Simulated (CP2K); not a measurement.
# GaP (P6_3mc) in CP2K: a series of runs

Runs on GaP. Level: PBE. Tasks: single point.

All numbers are computed with CP2K 2026.2; they aren't measurements. Logs are shortened: lines on timing, memory, paths and dates and some standing lists are left out, and cuts for length are marked.

## Step 1: The crystal as given

It takes space group P6_3mc (No. 186, hexagonal). The conventional cell has a = 3.842 Å, b = 3.842 Å, c = 6.333 Å, α = 90.00°, β = 90.00°, γ = 120.00°. Ga (site symmetry 3m) is surrounded by 4 P at 2.36 to 2.37 Å. P (site symmetry 3m) has 4 Ga at 2.36 to 2.37 Å as nearest neighbours.

Measurements of this composition are mostly on another form, of space group No. 216.

## Step 2: Single point, PBE

File gap_scf.inp:

```
&GLOBAL
  PROJECT gap_scf
  RUN_TYPE ENERGY_FORCE
  PRINT_LEVEL LOW
&END GLOBAL
&FORCE_EVAL
  METHOD QS
  STRESS_TENSOR ANALYTICAL
  &DFT
    BASIS_SET_FILE_NAME BASIS_MOLOPT_UZH
    POTENTIAL_FILE_NAME POTENTIAL_UZH
    &MGRID
      CUTOFF 450
      REL_CUTOFF 60
      NGRIDS 5
    &END MGRID
    &QS
      METHOD GPW
      EPS_DEFAULT 1.0E-10
    &END QS
    &KPOINTS
      SCHEME MONKHORST-PACK 8 8 4
      GAMMA_CENTERED T
      SYMMETRY T
      SYMMETRY_BACKEND SPGLIB
    &END KPOINTS
    &SCF
      SCF_GUESS ATOMIC
      EPS_SCF 1.0E-6
      MAX_SCF 100
      ADDED_MOS 14
      CHOLESKY OFF
      EPS_EIGVAL 1.0E-7
      &DIAGONALIZATION ON
        ALGORITHM STANDARD
      &END DIAGONALIZATION
      &MIXING ON
        METHOD BROYDEN_MIXING
        ALPHA 0.4
        BETA 1.5
        NBUFFER 8
      &END MIXING
      &SMEAR ON
        METHOD GAUSSIAN
        SIGMA [eV] 0.011
      &END SMEAR
    &END SCF
    &XC
      &XC_FUNCTIONAL
        &GGA_X_PBE
        &END GGA_X_PBE
        &GGA_C_PBE
        &END GGA_C_PBE
      &END XC_FUNCTIONAL
    &END XC
    &PRINT
      &KPOINTS ON
      &END KPOINTS
      &MULLIKEN ON
      &END MULLIKEN
      &MO ON
        ENERGIES T
        OCCUPATION_NUMBERS T
        &EACH
          QS_SCF 0
        &END EACH
        ADD_LAST NUMERIC
      &END MO
      &LOWDIN ON
      &END LOWDIN
      &HIRSHFELD ON
        SHAPE_FUNCTION DENSITY
      &END HIRSHFELD
      &E_DENSITY_CUBE ON
        STRIDE 1
      &END E_DENSITY_CUBE
      &V_HARTREE_CUBE ON
        STRIDE 1
      &END V_HARTREE_CUBE
      &ELF_CUBE ON
        STRIDE 1
      &END ELF_CUBE
    &END PRINT
  &END DFT
  &SUBSYS
    &CELL
      A 3.8417188846 0.0000000000 0.0000000000
      B -1.9208594423 3.3270261483 0.0000000000
      C 0.0000000000 0.0000000000 6.3329327300
      PERIODIC XYZ
    &END CELL
    &COORD
      SCALED
      Ga  0.3333333333 0.6666666667 0.0000544900
      Ga  0.6666666667 0.3333333333 0.5000544900
      P   0.3333333333 0.6666666667 0.3739455100
      P   0.6666666667 0.3333333333 0.8739455100
    &END COORD
    &KIND Ga
      BASIS_SET TZVP-MOLOPT-PBE-GTH-q13
      POTENTIAL GTH-PBE-q13
    &END KIND
    &KIND P
      BASIS_SET TZVP-MOLOPT-PBE-GTH-q5
      POTENTIAL GTH-PBE-q5
    &END KIND
    &PRINT
      &ATOMIC_COORDINATES ON
      &END ATOMIC_COORDINATES
      &CELL ON
      &END CELL
      &SYMMETRY ON
      &END SYMMETRY
    &END PRINT
  &END SUBSYS
  &PRINT
    &FORCES ON
    &END FORCES
    &STRESS_TENSOR ON
    &END STRESS_TENSOR
  &END PRINT
&END FORCE_EVAL
```

Potentials or basis: POTENTIAL_UZH Ga GTH-PBE-q13, P GTH-PBE-q5; TZVP-MOLOPT-PBE-GTH basis.

Run with:

```sh
OMP_NUM_THREADS=1 cp2k.psmp -i gap_scf.inp -o gap_scf.out
```

gap_scf.out:

```text

 CP2K| version string:                                       CP2K version 2026.2
 CP2K| Input file name                                               gap_scf.inp

 GLOBAL| Force Environment number                                              1
 GLOBAL| Basis set file name                                    BASIS_MOLOPT_UZH
 GLOBAL| Potential file name                                       POTENTIAL_UZH
 GLOBAL| MM Potential file name                                     MM_POTENTIAL
 GLOBAL| Coordinate file name                                      __STD_INPUT__
 GLOBAL| Method name                                                        CP2K
 GLOBAL| Project name                                                    gap_scf
 GLOBAL| Run type                                                   ENERGY_FORCE
 GLOBAL| FFT library                                                       FFTW3
[... 8 lines left out ...]
 GLOBAL| CPU model name                                                  UNKNOWN

 CELL| Volume [angstrom^3]:                                            80.944375
 CELL| Vector a [angstrom]:       3.842     0.000     0.000   |a| =     3.841719
 CELL| Vector b [angstrom]:      -1.921     3.327     0.000   |b| =     3.841719
 CELL| Vector c [angstrom]:       0.000     0.000     6.333   |c| =     6.332933
 CELL| Angle (b,c), alpha [degree]:                                    90.000000
 CELL| Angle (a,c), beta  [degree]:                                    90.000000
 CELL| Angle (a,b), gamma [degree]:                                   120.000000
 CELL| Numerically orthorhombic:                                              NO
 CELL| Periodicity                                                           XYZ

 CELL_REF| Volume [angstrom^3]:                                        80.944375
 CELL_REF| Vector a [angstrom     3.842     0.000     0.000   |a| =     3.841719
 CELL_REF| Vector b [angstrom    -1.921     3.327     0.000   |b| =     3.841719
 CELL_REF| Vector c [angstrom     0.000     0.000     6.333   |c| =     6.332933
 CELL_REF| Angle (b,c), alpha [degree]:                                90.000000
 CELL_REF| Angle (a,c), beta  [degree]:                                90.000000
 CELL_REF| Angle (a,b), gamma [degree]:                               120.000000
 CELL_REF| Numerically orthorhombic:                                          NO
 CELL_REF| Periodicity                                                       XYZ
[... 9 lines left out ...]
 TOTAL NUMBERS AND MAXIMUM NUMBERS

  Total number of            - Atomic kinds:                                   2
                             - Atoms:                                          4
                             - Shell sets:                                     4
                             - Shells:                                        34
                             - Primitive Cartesian functions:                 20
                             - Cartesian basis functions:                    116
                             - Spherical basis functions:                    102

  Maximum angular momentum of- Orbital basis functions:                        3
                             - Local part of the GTH pseudopotential:          0
                             - Non-local part of the GTH pseudopotential:      4

 MODULE QUICKSTEP: ATOMIC COORDINATES IN ANGSTROM

   Atom Kind Element         X             Y             Z       Z(eff)     Mass
      1    1 Ga   31     -0.000000      2.218017      0.000345  13.0000  69.7230
      2    1 Ga   31      1.920859      1.109009      3.166811  13.0000  69.7230
      3    2 P    15     -0.000000      2.218017      2.368172   5.0000  30.9738
      4    2 P    15      1.920859      1.109009      5.534638   5.0000  30.9738

 Crystal Symmetry Information
       International Symbol:                                              P6_3mc
       Point Group Symbol:                                                   6mm
       Schoenflies Symbol:                                                 C6v^4
       Number of Symmetry Operations:                                         12

 SCF PARAMETERS         Density guess:                                    ATOMIC
[... 9 lines left out ...]
                        --------------------------------------------------------
                        level_shift [a.u.]:                             0.000000
                        added MOs                                        14    0
                        --------------------------------------------------------
                        Mixing method:                            BROYDEN_MIXING
                                                charge density mixing in g-space
                        --------------------------------------------------------
                        Smear method:                                   GAUSSIAN
                        Smearing width (sigma) [a.u.]:                  4.04E-04
                        Accuracy threshold:                             1.00E-10
                        --------------------------------------------------------
                        No outer SCF

 *******************************************************************************
                                    Kpoints
 *******************************************************************************
 BRILLOUIN| K-point scheme                                        Monkhorst-Pack
 BRILLOUIN| K-Point grid                                             8    8    4
[... 44 lines left out ...]
 Number of molecular orbitals:                                                32

 Number of orbital functions:                                                102
 Number of independent orbital functions:                                    102

 SCF WAVEFUNCTION OPTIMIZATION

  Step     Update method      Time    Convergence         Total energy    Change
  ------------------------------------------------------------------------------
     1 NoMix/Diag. 0.40E+00    3.5     1.09697873      -162.6727723520 -1.63E+02
     2 Broy./Diag. 0.40E+00    3.6     0.03921110      -162.3019213442  3.71E-01
     3 Broy./Diag. 0.40E+00    3.6     0.08759882      -162.2656491494  3.63E-02
     4 Broy./Diag. 0.40E+00    3.6     0.00762090      -162.3635170071 -9.79E-02
     5 Broy./Diag. 0.40E+00    3.6     0.00554432      -162.4044881036 -4.10E-02
     6 Broy./Diag. 0.40E+00    3.6     0.00332969      -162.4147801779 -1.03E-02
     7 Broy./Diag. 0.40E+00    3.6     0.00094215      -162.4177104286 -2.93E-03
     8 Broy./Diag. 0.40E+00    3.6     0.00077078      -162.4275080277 -9.80E-03
     9 Broy./Diag. 0.40E+00    3.6     0.00015119      -162.4326082913 -5.10E-03
    10 Broy./Diag. 0.40E+00    3.6     0.00005290      -162.4329282901 -3.20E-04
    11 Broy./Diag. 0.40E+00    3.6     0.00006554      -162.4325332853  3.95E-04
    12 Broy./Diag. 0.40E+00    3.6     0.00000798      -162.4324095970  1.24E-04
    13 Broy./Diag. 0.40E+00    3.6     0.00000465      -162.4323655699  4.40E-05
    14 Broy./Diag. 0.40E+00    3.6     0.00000085      -162.4323645695  1.00E-06

  *** SCF run converged in    14 steps ***

  Electronic density on regular grids:        -35.9999999306        0.0000000694
  Core density on regular grids:               35.9999999966       -0.0000000034
  Total charge density on r-space grids:        0.0000000660
  Total charge density g-space grids:           0.0000000660

  Overlap energy of the core charge distribution:               0.00000000092630
  Self energy of the core charge distribution:               -227.37982056573898
  Core Hamiltonian energy:                                     65.60410112433249
  Hartree energy:                                              23.15946849548244
  Exchange-correlation energy:                                -23.81611362449581
  Smearing free energy correction:                              0.00000000000000
  Fermi energy:                                                 0.20629138087241

  Total energy:                                              -162.43236456949359
  Total energy (extrapolated to sigma->0):                   -162.43236456949359

 MO| EIGENVALUES AND OCCUPATION NUMBERS FOR K POINT 1
 MO|
 MO|  Index      Eigenvalue [a.u.]        Eigenvalue [eV]             Occupation
 MO|      1              -0.370288             -10.076053               2.000000
 MO|      2              -0.369972             -10.067447               2.000000
 MO|      3              -0.365723              -9.951825               2.000000
 MO|      4              -0.365328              -9.941092               2.000000
 MO|      5              -0.364996              -9.932049               2.000000
 MO|      6              -0.364841              -9.927837               2.000000
[... 531 lines left out ...]
 MO|     31               0.648947              17.658736               0.000000
 MO|     32               0.670382              18.242028               0.000000
 MO| Sum:                                                              36.000000
 MO| E(Fermi):            0.206291 a.u.          5.613474 eV
 MO| Band gap:            0.183425 a.u.          4.991258 eV

 [... the levels of further k-points ...]

 The electron density is written in Cube    file format to the file:

 gap_scf-ELECTRON_DENSITY-1_0.cube

 !-----------------------------------------------------------------------------!
                     Mulliken Population Analysis

 #  Atom  Element  Kind  Atomic population                           Net charge
       1     Ga       1         12.599533                              0.400467
       2     Ga       1         12.596606                              0.403394
       3     P        2          5.402284                             -0.402284
       4     P        2          5.401577                             -0.401577
 # Total charge                             36.000000                  0.000000

 !-----------------------------------------------------------------------------!

 !-----------------------------------------------------------------------------!
                           Hirshfeld Charges

  #Atom  Element  Kind  Ref Charge     Population                    Net charge
      1       Ga     1      13.000         12.837                         0.163
      2       Ga     1      13.000         12.837                         0.163
      3       P      2       5.000          5.163                        -0.163
      4       P      2       5.000          5.163                        -0.163

  Total Charge                                                           -0.000
 !-----------------------------------------------------------------------------!

 LOWDIN POPULATION ANALYSIS

 #  Atom  Element  Kind  Atomic population                           Net charge
       1     Ga       1         13.827967                             -0.827967
       2     Ga       1         13.822130                             -0.822130
       3     P        2          4.175417                              0.824583
       4     P        2          4.174486                              0.825514
 # Total charge                             36.000000                 -0.000000

               ----- ELF is computed on the real space grid -----

 ELF is written in Cube    file format to the file:

 gap_scf-ELF_S1-1_0.cube

 ENERGY| Total FORCE_EVAL ( QS ) energy [hartree]           -162.432375446905070

 FORCES| Atomic forces [hartree/bohr]
 FORCES|   Atom     x               y               z               |f|
 FORCES|      1 -4.66222671E-06  2.71682133E-06  1.15829182E-03   1.15830439E-03
 FORCES|      2  4.69017406E-06 -2.73988694E-06 -5.60112859E-03   5.60113123E-03
 FORCES|      3 -8.90057763E-06  5.11303639E-06 -7.63421720E-05   7.70291546E-05
 FORCES|      4  8.90336302E-06 -5.10774972E-06 -1.27427990E-04   1.27840728E-04
 FORCES| Sum     3.07327449E-08 -1.77789427E-08 -4.64660694E-03
 FORCES| Total atomic force                                       4.64660694E-03

 STRESS| Analytical stress tensor [bar]
 STRESS|                        x                   y                   z
 STRESS|      x        2.89532050404E+04  -6.74933105660E+01  -7.27553192930E-03
 STRESS|      y       -6.74933105660E+01   2.88757278338E+04   6.12421684798E-03
 STRESS|      z       -7.27553192930E-03   6.12421684798E-03   3.32189514420E+04
 STRESS| 1/3 Trace                                             3.03492947721E+04
 STRESS| Determinant                                           2.77723825716E+13

 STRESS| Eigenvectors and eigenvalues of the analytical stress tensor [bar]
 STRESS|                        1                   2                   3
 STRESS| Eigenvalues   2.88366459619E+04   2.89922869123E+04   3.32189514420E+04
 STRESS|      x           0.501101544545      0.865388491980     -0.000001728306
 STRESS|      y           0.865388491982     -0.501101544543      0.000001436920
 STRESS|      z          -0.000000377438      0.000002215699      0.999999999997
```

Wall time 71 s (1 thread of Arm Neoverse V2, shared host); peak memory 0.45 GiB.

What came out:

| Property | Result |
| --- | --- |
| Free energy | -4420.0097 eV |
| Pressure | 3.0 GPa |
| Band gap on the k mesh | 1.36 eV, direct |
| Mulliken charges | Ga +0.40; P -0.40 e |
| Hirshfeld charges | Ga +0.16; P -0.16 e |

Caveat: Mulliken charges move with the basis; the basis of atomic orbitals isn't converged, which shifts pressures, moduli and gaps. A k mesh can miss the band edges.

[end of part 1 of 2]
